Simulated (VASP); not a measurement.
# WS2 (Tungstenite) (P6_3/mmc) in VASP: settings compared, part 2 of 2

VASP 6.6.1. Earlier steps stand in the parts before.

## Step 4: Relaxation of cell and atoms, r2SCAN

This run uses another cell than the first one, of 19.05 Å³/atom, 1.092 times its volume.

The input, INCAR:

```
SYSTEM = WS2
PREC     = Accurate       ! precision mode
ENCUT    = 600            ! plane-wave cutoff, eV
EDIFF    = 1E-7           ! SCF threshold, eV
ISMEAR   = 0              ! smearing method
SIGMA    = 0.03           ! smearing width, eV
LREAL    = .FALSE.        ! projectors in reciprocal space
LASPH    = .TRUE.         ! aspherical terms in the spheres
NELM     = 80             ! most SCF steps
ALGO     = Normal         ! electronic algorithm
ISIF     = 3              ! what is computed and relaxed
LWAVE    = .FALSE.        ! write WAVECAR
LCHARG   = .FALSE.        ! write CHGCAR
METAGGA  = R2SCAN         ! meta-GGA
LMIXTAU  = .TRUE.       
IBRION   = 2              ! ionic algorithm
NSW      = 90             ! ionic steps
EDIFFG   = -0.005         ! ionic threshold
KPAR     = 2
```

The input, KPOINTS:

```
Automatic mesh
0
G
  12 12 3
  0 0 0
```

The input, POSCAR:

```
WS2                                     
1.0
    3.1832498567      0.0000000000     -0.0000000000
   -1.5916249284      2.7567752425      0.0000000000
   -0.0000000000      0.0000000000     13.0235608726
  W               S             
     2     4
Direct
     0.3333333332999970    0.6666666667000030    0.2500000000000000
     0.6666666667000030    0.3333333332999970    0.7500000000000000
     0.3333333332999970    0.6666666667000030    0.6302538969555502
     0.6666666667000030    0.3333333332999970    0.1302538969555503
     0.3333333332999970    0.6666666667000030    0.8697461030444498
     0.6666666667000030    0.3333333332999970    0.3697461030444497
```

Potentials or basis: VASP PAW PBE potentials, release 64 (W_sv, S).

Run with:

```bash
cat potpaw_PBE.64/W_sv/POTCAR potpaw_PBE.64/S/POTCAR > POTCAR
mpirun -np 2 vasp_std > vasp.out
```

OUTCAR:

```text
SYSTEM = WS2
   PREC = Accurate
   ENCUT = 600
   EDIFF = 1E-7
   ISMEAR = 0
   LREAL = .FALSE.
   LASPH = .TRUE.
   NELM = 80
   ISIF = 3
   METAGGA = R2SCAN
   IBRION = 2
   NSW = 90
   EDIFFG = -0.005

 ion  position               nearest neighbor table
   1  0.333  0.667  0.250-   4 2.41   6 2.41   4 2.41   6 2.41   4 2.41   6 2.41
   2  0.667  0.333  0.750-   3 2.41   5 2.41   3 2.41   5 2.41   3 2.41   5 2.41
   3  0.333  0.667  0.630-   2 2.41   2 2.41   2 2.41
   4  0.667  0.333  0.130-   1 2.41   1 2.41   1 2.41
   5  0.333  0.667  0.870-   2 2.41   2 2.41   2 2.41
   6  0.667  0.333  0.370-   1 2.41   1 2.41   1 2.41

  LATTYP: Found a hexagonal cell.
 ALAT       =     3.1832498567
 C/A-ratio  =     4.0912782404

  Lattice vectors:
[... 277 lines left out ...]
  ext. energy  EPLUGINS =         0.00000000
  ---------------------------------------------------
  free energy    TOTEN  =      -140.16886754 eV

  energy without entropy =     -140.16886754  energy(sigma->0) =     -140.16886754

 E-fermi :   6.5676     XC(G=0): -11.1498

 val. band max:        6.3408008970   @ k =   0.0000   0.0000   0.0000
 cond. band min:       7.7043759934   @ k =   0.1667   0.1667   0.0000
 fundamental gap:      1.3635750964
 Fermi energy:         6.5676298127

 k-point     1 :       0.0000    0.0000    0.0000
  band No.  band energies     occupation
      1     -70.1608      2.00000
      2     -70.1608      2.00000
      3     -33.7469      2.00000
      4     -33.7469      2.00000
      5     -33.5948      2.00000
      6     -33.5948      2.00000
[... 805 lines left out ...]
     30       8.7365      0.00000
     31       9.7008      0.00000

 [... further k-points ...]

------------------------ aborting loop because EDIFF is reached ----------------------------------------

  FORCE on cell =-STRESS in cart. coord.  units (eV):
  Direction    XX          YY          ZZ          XY          YZ          ZX
  --------------------------------------------------------------------------------------
  -------------------------------------------------------------------------------------
  Total        0.0021448      0.0021448      0.0110250     -0.0000000      0.0000000      0.0000000
  in kB        0.0300572      0.0300572      0.1545063     -0.0000000      0.0000000      0.0000000
  external PRESSURE =       0.0715402 kB  Pullay stress =       0.0000000 kB
[... 21 lines left out ...]
  FREE ENERGIE OF THE ION-ELECTRON SYSTEM (eV)
  ---------------------------------------------------
  free  energy   TOTEN  =      -140.1688675401 eV

  energy  without entropy=     -140.1688675401  energy(sigma->0) =     -140.16886754

 reached required accuracy - stopping structural energy minimisation
```

OSZICAR:

```text
N       E                     dE             d eps       ncg     rms          rms(c)
DAV:   1     0.460946342690E+03    0.46095E+03   -0.31606E+04  2564   0.188E+03
DAV:   2    -0.118471262324E+03   -0.57942E+03   -0.56653E+03  2826   0.480E+02
DAV:   3    -0.154286474228E+03   -0.35815E+02   -0.35501E+02  2948   0.108E+02
[... 40 lines left out ...]
DAV:   6    -0.140168866034E+03   -0.64407E-05   -0.48996E-06  2574   0.168E-02    0.204E-03
DAV:   7    -0.140168866693E+03   -0.65933E-06   -0.13884E-06  2636   0.101E-02    0.161E-03
DAV:   8    -0.140168867433E+03   -0.73959E-06   -0.30298E-07  2123   0.508E-03    0.885E-04
DAV:   9    -0.140168867533E+03   -0.10047E-06   -0.56089E-08  1507   0.228E-03    0.124E-04
DAV:  10    -0.140168867540E+03   -0.69540E-08   -0.17341E-08  1451   0.137E-03
   3 F= -.14016887E+03 E0= -.14016887E+03  d E =-.806922E-05
```

Run time: 16 min. Hardware: 2 MPI ranks of Intel Xeon Platinum 8559C (Emerald Rapids), shared host; peak memory 0.4 GiB.

Results:

* Free energy: -140.1689 eV
* Relaxed volume: 19.05 Å³/atom
* Relaxed cell: a = 3.184 Å, b = 3.184 Å, c = 13.026 Å, α = 90.00°, β = 90.00°, γ = 120.00°
* Space group after relaxing (to 0.05 Å): P6_3/mmc (No. 194)
* Energy gained by relaxing: 0.0 meV/atom
* Ionic steps: 3
* Pressure after relaxing: 0.0 GPa
* Band gap on the k mesh: 1.36 eV, indirect (least direct gap 1.87 eV)

Forces on the atoms (eV/Å):
```
W    0.000  0.000  0.000
W    0.000  0.000  0.000
S    0.000  0.000  0.003
S    0.000  0.000  0.003
S    0.000  0.000 -0.003
S    0.000  0.000 -0.003
```

Final structure:
```
W S
1.0
     3.18353    0.00000    0.00000
    -1.59176    2.75702    0.00000
     0.00000    0.00000   13.02552
W S
2 4
Direct
  0.33333 0.66667 0.25000
  0.66667 0.33333 0.75000
  0.33333 0.66667 0.63025
  0.66667 0.33333 0.13025
  0.33333 0.66667 0.86975
  0.66667 0.33333 0.36975
```

Levels at points of the mesh, in eV from the valence-band top:
```tsv
k point	band 22	band 23	band 24	band 25	band 26	band 27	band 28	band 29	band 30	band 31
(0.00, 0.00, 0.00)	-2.30	-2.30	-1.88	-0.92	0.00	2.53	2.53	2.54	2.54	2.65
(0.50, 0.00, 0.00)	-2.77	-2.01	-1.92	-1.57	-1.47	2.45	2.48	2.84	3.00	3.60
```

Caveat: the PAW data sets were made with another functional, which shifts forces and pressure a little; spin-orbit coupling is left out, which moves the levels of the heavy elements; an odd mesh through Γ misses points on the zone boundary, where band edges often lie.

## Step 5: Relaxation of cell and atoms, PBE

This run uses another cell than the first one, of 18.24 Å³/atom, 1.046 times its volume.

The input, INCAR:

```
PREC     = Accurate       # precision mode
ENCUT    = 600            # plane-wave cutoff, eV
EDIFF    = 1E-6           # SCF threshold, eV
ISMEAR   = 0              # smearing method
SIGMA    = 0.03           # smearing width, eV
LREAL    = F              # projectors in reciprocal space
LASPH    = T              # aspherical terms in the spheres
NELM     = 80             # most SCF steps
ALGO     = Normal         # electronic algorithm
ISIF     = 3              # what is computed and relaxed
LWAVE    = F              # write WAVECAR
LCHARG   = F              # write CHGCAR
GGA      = PE             # functional
IBRION   = 2              # ionic algorithm
NSW      = 90             # ionic steps
EDIFFG   = -0.01          # ionic threshold
KPAR     = 2
```

The input, KPOINTS:

```
Automatic mesh
0
Gamma
  12 12 3
```

The input, POSCAR:

```
WS2
1.0
    3.1800000000      0.0000000000      0.0000000000
   -1.5900000000      2.7539607840      0.0000000000
    0.0000000000      0.0000000000     12.5000000000
W S
2 4
Direct
    0.3333333333      0.6666666667      0.2500000000
    0.6666666667      0.3333333333      0.7500000000
    0.3333333333      0.6666666667      0.6250000000
    0.6666666667      0.3333333333      0.1250000000
    0.3333333333      0.6666666667      0.8750000000
    0.6666666667      0.3333333333      0.3750000000
```

Potentials or basis: VASP PAW PBE potentials, release 64 (W_sv, S).

Run with:

```bash
cat potpaw_PBE.64/W_sv/POTCAR potpaw_PBE.64/S/POTCAR > POTCAR
mpirun -np 2 vasp_std > vasp.out
```

OUTCAR:

```text
PREC = Accurate
   ENCUT = 600
   EDIFF = 1E-6
   ISMEAR = 0
   LREAL = F
   LASPH = T
   NELM = 80
   ISIF = 3
   GGA = PE
   IBRION = 2
   NSW = 90
   EDIFFG = -0.01

 ion  position               nearest neighbor table
   1  0.333  0.667  0.250-   4 2.41   6 2.41   4 2.41   6 2.41   4 2.41   6 2.41
   2  0.667  0.333  0.750-   3 2.41   5 2.41   3 2.41   5 2.41   3 2.41   5 2.41
   3  0.333  0.667  0.625-   2 2.41   2 2.41   2 2.41
   4  0.667  0.333  0.125-   1 2.41   1 2.41   1 2.41
   5  0.333  0.667  0.875-   2 2.41   2 2.41   2 2.41
   6  0.667  0.333  0.375-   1 2.41   1 2.41   1 2.41

  LATTYP: Found a hexagonal cell.
 ALAT       =     3.1800000000
 C/A-ratio  =     3.9308176101

  Lattice vectors:

 A1 = (   3.1800000000,   0.0000000000,   0.0000000000)
 A2 = (  -1.5900000000,   2.7539607840,   0.0000000000)
[... 321 lines left out ...]
      6     -32.7207      2.00000
[... 805 lines left out ...]
     30       8.0601      0.00000
     31       8.9826      0.00000

 [... further k-points ...]

[... ionic steps 4 to 10 ...]

--------------------------------------- Ionic step       11  -------------------------------------------

 number of electron      51.9999987 magnetization

------------------------ aborting loop because EDIFF is reached ----------------------------------------
[... 75 lines left out ...]
--------------------------------------- Ionic step       13  -------------------------------------------

 number of electron      51.9999990 magnetization

 Free energy of the ion-electron system (eV)
  ---------------------------------------------------
  ext. energy  EPLUGINS =         0.00000000
  ---------------------------------------------------
  free energy    TOTEN  =       -47.35876614 eV

  energy without entropy =      -47.35876614  energy(sigma->0) =      -47.35876614

 E-fermi :   5.6161     XC(G=0):  -9.8908

 val. band max:        5.3557302131   @ k =   0.0000   0.0000   0.0000
 cond. band min:       6.8901886469   @ k =   0.3333   0.3333   0.0000
 fundamental gap:      1.5344584338
 Fermi energy:         5.6161197091

 k-point     1 :       0.0000    0.0000    0.0000
  band No.  band energies     occupation
      1     -68.9614      2.00000
      2     -68.9614      2.00000
      3     -33.1888      2.00000
      4     -33.1888      2.00000
      5     -33.0459      2.00000
      6     -33.0459      2.00000
[... 840 lines left out ...]
  FREE ENERGIE OF THE ION-ELECTRON SYSTEM (eV)
  ---------------------------------------------------
  free  energy   TOTEN  =       -47.3587661379 eV

  energy  without entropy=      -47.3587661379  energy(sigma->0) =      -47.35876614

 reached required accuracy - stopping structural energy minimisation
```

OSZICAR:

```text
N       E                     dE             d eps       ncg     rms          rms(c)
DAV:   1     0.554214890826E+03    0.55421E+03   -0.31060E+04  2548   0.185E+03
DAV:   2    -0.120275276680E+02   -0.56624E+03   -0.55425E+03  2770   0.471E+02
DAV:   3    -0.490208861517E+02   -0.36993E+02   -0.36353E+02  3055   0.106E+02
[... 136 lines left out ...]
DAV:   3    -0.473588150125E+02    0.12526E-03   -0.27960E-04  2809   0.915E-02    0.625E-02
DAV:   4    -0.473587798574E+02    0.35155E-04   -0.71592E-05  2588   0.474E-02    0.496E-02
DAV:   5    -0.473587695749E+02    0.10283E-04   -0.19029E-05  2791   0.277E-02    0.223E-02
DAV:   6    -0.473587663021E+02    0.32727E-05   -0.81418E-06  2624   0.152E-02    0.554E-03
DAV:   7    -0.473587661379E+02    0.16421E-06   -0.10867E-06  1752   0.789E-03
  13 F= -.47358766E+02 E0= -.47358766E+02  d E =-.344666E-02
```

CONTCAR:

```text
WS2
   1.00000000000000
     3.1885958564614043    0.0000000000000000    0.0000000000000000
    -1.5942979282307022    2.7614050140626016    0.0000000000000000
     0.0000000000000000    0.0000000000000000   14.0731061438169167
  W               S
     2     4
Direct
     0.3333333332999970    0.6666666667000030    0.2500000000000000
     0.6666666667000030    0.3333333332999970    0.7500000000000000
     0.3333333332999970    0.6666666667000030    0.6383814446113163
     0.6666666667000030    0.3333333332999970    0.1383814446113162
     0.3333333332999970    0.6666666667000030    0.8616185553886837
     0.6666666667000030    0.3333333332999970    0.3616185553886838

  0.00000000E+00  0.00000000E+00  0.00000000E+00
  0.00000000E+00  0.00000000E+00  0.00000000E+00
  0.00000000E+00  0.00000000E+00  0.00000000E+00
  0.00000000E+00  0.00000000E+00  0.00000000E+00
  0.00000000E+00  0.00000000E+00  0.00000000E+00
  0.00000000E+00  0.00000000E+00  0.00000000E+00
```

Wall time 5.8 min (2 MPI ranks of Intel Xeon 6975P-C (Granite Rapids), shared host); peak memory 0.35 GiB.

What came out:

```yaml
Free_energy: -47.3588 eV
Relaxed_volume: 20.65 Å³/atom
Relaxed_cell: a = 3.189 Å, b = 3.189 Å, c = 14.073 Å, α = 90.00°, β = 90.00°, γ = 120.00°
Space_group_after_relaxing_to_0.05_Å: P6_3/mmc (No. 194)
Energy_gained_by_relaxing: 12.7 meV/atom
Ionic_steps: 13
Pressure_after_relaxing: 0.0 GPa
Largest_force_after_relaxing: 0.004 eV/Å
Band_gap_on_the_k_mesh: 1.53 eV, indirect (least direct gap 1.79 eV)
```

Forces in eV/Å, atoms in the order of the input:
```
W    0.000  0.000  0.000
W    0.000  0.000  0.000
S    0.000  0.000  0.004
S    0.000  0.000  0.004
S    0.000  0.000 -0.004
S    0.000  0.000 -0.004
```

The path:
```tsv
step	energy change (eV)	largest force (eV/Å)	pressure (GPa)	volume (Å³)
1	0.0000	0.1311	2.28	109.47
2	0.0319	0.7272	-4.02	113.63
3	-0.0117	0.1739	0.00	110.87
4	-0.0178	0.1672	0.03	111.29
5	-0.0333	0.1432	0.14	112.55
6	-0.0533	0.0862	0.50	115.05
7	-0.0632	0.0831	1.73	119.98
8	-0.0666	0.0384	1.34	120.60
9	-0.0721	0.0915	0.23	122.49
10	-0.0725	0.1296	-0.08	123.05
11	-0.0737	0.1054	-0.07	123.22
12	-0.0758	0.0322	-0.03	123.72
13	-0.0760	0.0042	-0.01	123.91
```

Final structure:
```cif
data_structure
_symmetry_space_group_name_H-M 'P 1'
_symmetry_Int_Tables_number 1
_cell_length_a 3.1886
_cell_length_b 3.1886
_cell_length_c 14.0731
_cell_angle_alpha 90.000
_cell_angle_beta 90.000
_cell_angle_gamma 120.000
_cell_volume 123.91
loop_
_atom_site_label
_atom_site_type_symbol
_atom_site_fract_x
_atom_site_fract_y
_atom_site_fract_z
_atom_site_occupancy
W1 W 0.33333 0.66667 0.25000 1
W2 W 0.66667 0.33333 0.75000 1
S1 S 0.33333 0.66667 0.63838 1
S2 S 0.66667 0.33333 0.13838 1
S3 S 0.33333 0.66667 0.86162 1
S4 S 0.66667 0.33333 0.36162 1
```

Caveat: spin-orbit coupling is left out, which moves the levels of the heavy elements; an odd mesh through Γ misses points on the zone boundary, where band edges often lie; this functional lacks dispersion, which binds the layers, so the pressure and a relaxed spacing across them are unreliable; the volume moved by +13 % from the deposited cell, more than functionals usually miss.

## Step 6: The runs side by side

```csv
level,gap on the mesh (eV),pressure (GPa),relaxed volume (Å³/atom)
PBE+D3(BJ),0.91,0.0,17.44
r2SCAN,1.36,0.0,19.05
PBE,1.53,0.0,20.65
```

Alike in all rows: task relaxation of cell and atoms; potentials or basis VASP PAW PBE potentials, release 64 (W_sv, S); no spin polarisation; cell relaxed; k mesh 12 × 12 × 3; cutoff (eV) 600; smearing gaussian 0.03 eV.

Caveats: spin-orbit coupling is left out, which moves the levels of the heavy elements; an odd mesh through Γ misses points on the zone boundary, where band edges often lie; the PAW data sets were made with another functional, which shifts forces and pressure a little (some runs); this functional lacks dispersion, which binds the layers, so the pressure and a relaxed spacing across them are unreliable (some runs); the volume moved by +13 % from the deposited cell, more than functionals usually miss (some runs).

Total energies depend on the potentials used, so only differences within one code and one set of settings carry meaning.
